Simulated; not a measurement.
# Be2C: response to strain

Aim: deform Be2C (equal xx and yy strain of +2 %) and compute stress, forces and field gradients with LAPW, PAW and all-electron datasets made for the crystal.

Computed with an electronic-structure code (DFT LDA, scalar-relativistic, unless a step's input says otherwise).

## Step 1: The structure to begin with

The structure is cubic, space group Fm-3m (No. 225). The conventional cell has a = 4.330 Å, b = 4.330 Å, c = 4.330 Å, α = 90.00°, β = 90.00°, γ = 90.00°. Be (site symmetry -43m) is surrounded by 4 C at 1.87 Å. C (site symmetry m-3m) is surrounded by 8 Be at 1.87 Å.

Structure file:

```cif
data_structure
_symmetry_space_group_name_H-M 'P 1'
_symmetry_Int_Tables_number 1
_cell_length_a 3.0618
_cell_length_b 3.0618
_cell_length_c 3.0618
_cell_angle_alpha 60.000
_cell_angle_beta 60.000
_cell_angle_gamma 60.000
_cell_volume 20.30
loop_
_atom_site_label
_atom_site_type_symbol
_atom_site_fract_x
_atom_site_fract_y
_atom_site_fract_z
_atom_site_occupancy
Be1 Be 0.25000 0.25000 0.25000 1
Be2 Be 0.75000 0.75000 0.75000 1
C1 C 0.00000 0.00000 0.00000 1
```

Atoms are numbered in the order of the input: Be1, Be2, C3.

## Step 2: The deformed structure

Space group Fm-3m before, I4/mmm after.

## Step 3: All-electron LAPW

Contents of input.yaml:

```yaml
crystal:
  lattice:
    - [0.0, 2.2083, 2.165]
    - [2.2083, 0.0, 2.165]
    - [2.2083, 2.2083, 0.0]
  atoms:
    - { symbol: Be, position: [0.25, 0.25, 0.25] }
    - { symbol: Be, position: [0.75, 0.75, 0.75] }
    - { symbol: C, position: [0.0, 0.0, 0.0] }
kpoints:
  mp_grid: { grid: [14, 14, 14] }
  band_path:
    path:
      - [0.0, 0.0, 0.0]
      - [0.0, 0.5, 0.5]
      - [0.25, 0.75, 0.5]
      - [0.0, 0.5, 0.0]
      - [0.0, 0.0, 0.0]
      - [0.5, 0.5, 0.0]
      - [0.38005, 0.61995, 0.0]
      - [-0.38005, 0.38005, 0.0]
      - [0.0, 0.0, 0.0]
    npoints: 5
scf:
  occupations: { method: fermi_dirac, width: 0.08 }
hamiltonian:
  xc: lda
  pseudopotentials: { kind: all_electron, lapw: { basis_error: 0.0005 } }
output:
  forces: true
  stress: true
  eigenvalues: true
```

Command:

```console
$ dft run input.yaml --threads 1 --pin off --max-ram 4096MiB --backend cpu --events-out ev --progress --plain --runs-dir out
```

The program printed (excerpt; [...] marks lines left out):

```text
LAPW: plane waves up to 8.969 Å⁻¹, error target 5.0e-4 eV per atom; small_component_spin mean_spin; Be in spheres of 0.886 Å, 4 of its electrons in bands, Dirac shells []; C in spheres of 1.014 Å, 6 of its electrons in bands, Dirac shells []
[...]
Pseudopotentials: kind: all_electron
Pseudopotential: Be, LAPW, valence charge 4, Koelling and Harmon's equation, gaussian nucleus
Pseudopotential: C, LAPW, valence charge 6, Koelling and Harmon's equation, gaussian nucleus
Functional definition: SPW92
[...]
Crystal: 3 atoms, lattice volume = 21.116 Å³
Basis set: ecut = 306.4569476785376 eV, 259 PW (Γ), exchange–correlation at level 2
Bands: 11, of which v1, the nominal top of the filled ones, is band 7 counted from 1 (6 counted from 0)
Symmetry: 16 space group operations
Space group: I4/mmm (ITA 139), of the structure as read, at distance tolerance 2.8e-5 Å
k-points: 244 of 2744
[...]
SCF iter   1: F=—  HF=-1825.697622 eV  |F-HF|=—  |Δ(HF+E_count)|=         —  Δρ=9.78e-2  dr2=2.58e0  ethr=1.85e-2  ⟨swp⟩=2.0  Hψ=20725  notcnv=0
[...]
SCF iter   6: F=-1824.585734 eV  HF=-1824.585734 eV  |F-HF|=3.50e-9  |Δ(HF+E_count)|=   4.60e-7  Δρ=7.94e-6  dr2=4.79e-9  ethr=4.11e-9  ⟨swp⟩=3.0  Hψ=7856  notcnv=0
[...]
NSCF: frozen V_eff on 41 k-points
SCF converged after 6 iterations
Free energy (F): -1824.585734 eV
[...]
E sigma→0 (E₀):  -1824.585730 eV
Entropy (-TS):   -0.000008 eV (-0.003 meV/atom)
Fermi energy:    9.952494 eV
[...]
--- Forces (eV/Å), atoms counted from 1 ---
  atom   1  Be     0.00000000     0.00000000     0.00000000
  atom   2  Be    -0.00000000     0.00000000     0.00000000
  atom   3  C      0.00000000     0.00000000     0.00000000
[...]
--- Stress (GPa, compression-positive) ---
      -19.029206       0.000000       0.000000
        0.000000     -19.029206       0.000000
        0.000000       0.000000      -8.710611
  P = ⅓ Tr σ = -15.5897 GPa (-155.897 kbar)
--- Band table (eV; the first three rows and the last of 244) ---
  k-point 0: bands = ["-252.4711", "-88.8251", "-88.7913", "-5.2077", "9.3154", "9.3154", "9.4755", "13.1323", "13.4209", "13.4209", "15.7899"]
[...]
```

It took 24 s on 1 thread of Arm Neoverse V1, shared host; peak memory 0.47 GiB.

This run gives: pressure -15.59 GPa; gap 0.88 eV, indirect from Γ to M.

## Step 4: Frozen-core PAW

Contents of input.yaml:

```yaml
crystal:
  lattice:
    - [0.0, 2.2083, 2.165]
    - [2.2083, 0.0, 2.165]
    - [2.2083, 2.2083, 0.0]
  atoms:
    - { symbol: Be, position: [0.25, 0.25, 0.25] }
    - { symbol: Be, position: [0.75, 0.75, 0.75] }
    - { symbol: C, position: [0.0, 0.0, 0.0] }
kpoints:
  mp_grid: { grid: [14, 14, 14] }
scf:
  occupations: { method: fermi_dirac, width: 0.08 }
hamiltonian:
  xc: lda
  pseudopotentials: { kind: paw }
output:
  forces: true
  stress: true
  eigenvalues: true
  efg: { contact_densities: true }
  write_density: true
  write_potential: true
  elf: true
  volumetric_format: npy
```

Command:

```console
$ dft run input.yaml --threads 1 --pin off --max-ram 4096MiB --backend cpu --events-out ev --progress --plain --runs-dir out
```

The program printed (excerpt; [...] marks lines left out):

```text
[...]
Pseudopotentials: kind: paw
Pseudopotential: Be, paw, valence charge 2, recommended cutoff 420 eV (normal)
Pseudopotential: C, paw, valence charge 4, recommended cutoff 420 eV (normal)
[... 1 set-up line as earlier in the session ...]
[...]
Crystal: 3 atoms, lattice volume = 21.116 Å³
Basis set: ecut = 420 eV, 411 PW (Γ)
Bands: 8, of which v1, the nominal top of the filled ones, is band 4 counted from 1 (3 counted from 0)
[... 2 set-up lines as earlier in the session ...]
k-points: 244 of 2744
[...]
SCF iter   1: F=—  HF=-420.262895 eV  |F-HF|=—  |Δ(HF+E_count)|=         —  Δρ=4.43e-3  dr2=2.71e-3  ethr=1.77e-3  ⟨swp⟩=5.1  Hψ=14853  notcnv=0
[...]
SCF iter   6: F=-420.261694 eV  HF=-420.261694 eV  |F-HF|=8.82e-11  |Δ(HF+E_count)|=   2.80e-9  Δρ=8.66e-7  dr2=1.30e-10  ethr=1.06e-10  ⟨swp⟩=4.3  Hψ=8672  notcnv=0
[...]
  atom   3  C      0.00000000     0.00000000     0.00000000
[...]
--- Stress (GPa, compression-positive) ---
      -18.918324       0.000000       0.000000
        0.000000     -18.918324       0.000000
        0.000000       0.000000      -8.601686
  P = ⅓ Tr σ = -15.4794 GPa (-154.794 kbar)
--- PAW observables at the nuclei: V_zz in 10²¹ V/m², potentials from the cell's mean, atoms counted from 1 ---
  atom   1  Be V_zz =    +0.011634   η = 0.0000   by run symmetry: allowed
            electrostatic potential = -243.922952 V   contact ρ = 232.187471 e/Å³
  atom   2  Be V_zz =    +0.011634   η = 0.0000   by run symmetry: allowed
            electrostatic potential = -243.922952 V   contact ρ = 232.187471 e/Å³
  atom   3  C  V_zz =    -0.200810   η = 0.0000   by run symmetry: allowed
            electrostatic potential = -416.162614 V   contact ρ = 849.446395 e/Å³
--- Band table (eV; the first three rows and the last of 244) ---
  k-point 0: bands = ["-5.6710", "8.8552", "8.8552", "9.0151", "12.6754", "12.9642", "12.9642", "15.3232"]
[...]
```

Wall time 4.7 s (1 thread of Arm Neoverse V1, shared host); peak memory 0.33 GiB.

In short: pressure -15.48 GPa; gap on the k mesh 0.88 eV; Vzz Be1 0.01 (η = 0.00), C3 -0.20 (η = 0.00) (10²¹ V/m²).

The fields are shown in the conventional cell of this run's space group, carried over from its grid by interpolation.

Density in a lattice plane of the grid's cell (edges 3.12 and 4.33 Å, at 0.000 of the third edge), which holds Be and C.

Values in e/Å³, 12 rows by 8 columns:
```
1.67 1.35 0.69 0.37 0.27 0.37 0.69 1.35
0.88 0.72 0.49 0.30 0.17 0.30 0.49 0.72
0.35 0.33 0.30 0.20 0.07 0.20 0.30 0.33
0.15 0.16 0.19 0.20 0.17 0.20 0.19 0.16
0.08 0.09 0.14 0.22 0.27 0.22 0.14 0.09
0.06 0.08 0.13 0.22 0.27 0.22 0.13 0.08
0.08 0.09 0.14 0.22 0.27 0.22 0.14 0.09
0.15 0.16 0.19 0.20 0.17 0.20 0.19 0.16
0.35 0.33 0.30 0.20 0.07 0.20 0.30 0.33
0.88 0.72 0.49 0.30 0.17 0.30 0.49 0.72
1.67 1.35 0.69 0.37 0.27 0.37 0.69 1.35
1.77 1.65 0.80 0.38 0.27 0.38 0.80 1.65
```
Columns run along the first of these edges and rows up along the second, over one cell in 8 and 12 even steps from the bottom left corner. Atoms in the plane (fractional): Be at (0.50, 0.75), Be at (0.50, 0.25), C at (0.00, 0.00).

ELF in the same plane.

Ten even steps from ' ' (0.00) to '@' (0.82):
```
..::**%%@@@@%%##++==++##%%@@@@%%**::
**##%%@@@@@@%%**--::--**%%@@@@@@%%##
%%@@@@@@@@@@##==..  ..==##@@@@@@@@@@
@@@@@@@@%%##==..      ..==##%%@@@@@@
########**==..          ..==**######
++======--::..          ..::--======
::::::::::....          ....::::::::
............::::::::::::::..........
      ....::----======----::....    
        ..::--==========--::..      
      ....::----======----::....    
............::::::::::::::..........
::::::::::....          ....::::::::
++======--::..          ..::--======
########**==..          ..==**######
@@@@@@@@%%##==..      ..==##%%@@@@@@
%%@@@@@@@@@@##==..  ..==##@@@@@@@@@@
**##%%@@@@@@%%**--::--**%%@@@@@@%%##
..::**%%@@@@%%##++==++##%%@@@@%%**::
    ==##@@@@%%##++++++##%%@@@@##==  
```
Columns run along the first of these edges and rows up along the second, over one cell in 18 and 20 even steps from the bottom left corner. Atoms in the plane (fractional): Be at (0.50, 0.75), Be at (0.50, 0.25), C at (0.00, 0.00).

Both are smooth fields of the valence electrons: close to the nuclei they are not physical.

Maxima of ELF outside the ion cores: 0.83 on the C–Be line, 0.9 Å from C; 0.83 in the shell around C, 0.8 Å from C.

## Step 5: Datasets made for this crystal

Edit input.yaml of step 4 so:

```diff
@@ -15,3 +15,3 @@
   xc: lda
-  pseudopotentials: { kind: paw }
+  pseudopotentials: { kind: all_electron, datasets: crystal }
 output:
@@ -21,5 +21 @@
   efg: { contact_densities: true }
-  write_density: true
-  write_potential: true
-  elf: true
-  volumetric_format: npy
```

Command:

```console
$ dft run input.yaml --threads 1 --pin off --max-ram 4096MiB --backend cpu --events-out ev --progress --plain --runs-dir out
```

The program printed (excerpt; [...] marks lines left out):

```text
[...]
[... 1 set-up line as earlier in the session ...]
Pseudopotential: Be, paw, valence charge 4, recommended cutoff 340 eV (normal), Koelling and Harmon's equation, gaussian nucleus
Pseudopotential: C, paw, valence charge 4, recommended cutoff 340 eV (normal), Koelling and Harmon's equation, gaussian nucleus
[... 1 set-up line as earlier in the session ...]
[...]
Crystal: 3 atoms, lattice volume = 21.116 Å³
Basis set: ecut = 340 eV, 307 PW (Γ)
Bands: 8, of which v1, the nominal top of the filled ones, is band 4 counted from 1 (3 counted from 0)
[... 2 set-up lines as earlier in the session ...]
k-points: 244 of 2744
[...]
SCF iter   1: F=—  HF=-1825.292894 eV  |F-HF|=—  |Δ(HF+E_count)|=         —  Δρ=1.10e-1  dr2=3.29e0  ethr=4.09e-2  ⟨swp⟩=2.0  Hψ=12316  notcnv=0
[...]
--- Stress (GPa, compression-positive) ---
      -19.034353       0.000000       0.000000
        0.000000     -19.034353      -0.000000
        0.000000       0.000000      -8.715393
  P = ⅓ Tr σ = -15.5947 GPa (-155.947 kbar)
  It holds what live shells' own plane waves past their cutoff add
--- PAW observables at the nuclei: V_zz in 10²¹ V/m², potentials from the cell's mean, atoms counted from 1 ---
  atom   1  Be V_zz =    +0.011322   η = 0.0000   by run symmetry: allowed
            electrostatic potential = -242.010660 V   contact ρ = 232.218171 e/Å³
  atom   2  Be V_zz =    +0.011322   η = 0.0000   by run symmetry: allowed
            electrostatic potential = -242.010660 V   contact ρ = 232.218171 e/Å³
  atom   3  C  V_zz =    -0.193643   η = 0.0000   by run symmetry: allowed
            electrostatic potential = -414.136847 V   contact ρ = 849.592267 e/Å³
--- Band table (eV; the first three rows and the last of 244) ---
  k-point 0: bands = ["-5.2078", "9.3151", "9.3151", "9.4752", "13.1323", "13.4210"]
[...]
```

It took 9.5 s on 1 thread of Arm Neoverse V1, shared host; peak memory 0.44 GiB.

This run gives: pressure -15.59 GPa; gap on the k mesh 0.88 eV; Vzz Be1 0.01 (η = 0.00), C3 -0.19 (η = 0.00) (10²¹ V/m²).

## Step 6: Side by side

Stress (GPa, compression positive):

```
          method      xx      yy     zz    yz    xz    xy
            LAPW  -19.03  -19.03  -8.71  0.00  0.00  0.00
             PAW  -18.92  -18.92  -8.60  0.00  0.00  0.00
crystal datasets  -19.03  -19.03  -8.72  0.00  0.00  0.00
```

```
          method  pressure (GPa)  gap on the k mesh (eV)  Vzz Be1 (10²¹ V/m²)  Vzz C3 (10²¹ V/m²)  SCF cycles, by the record's count
            LAPW          -15.59                    0.88                    –                   –                                  6
             PAW          -15.48                    0.88                 0.01               -0.20                                  6
crystal datasets          -15.59                    0.88                 0.01               -0.19                                  7
```

## Step 7: Summary of results

```
                                 quantity                                                 value
                                 pressure  LAPW -15.59, PAW -15.48, crystal datasets -15.59 GPa
largest shear or deviatoric stress (LAPW)                                              6.88 GPa
```

The largest part of the stress beyond the pressure is 6.88 GPa in size, in the zz component; the atoms are carried along and not relaxed. No run of the undeformed cell stands beside it, so pressure and stress hold what the given cell had before the change, as far as its symmetry allows. PAW: stress within 0.12 GPa of LAPW. Crystal datasets: stress within 0.01 GPa of LAPW.
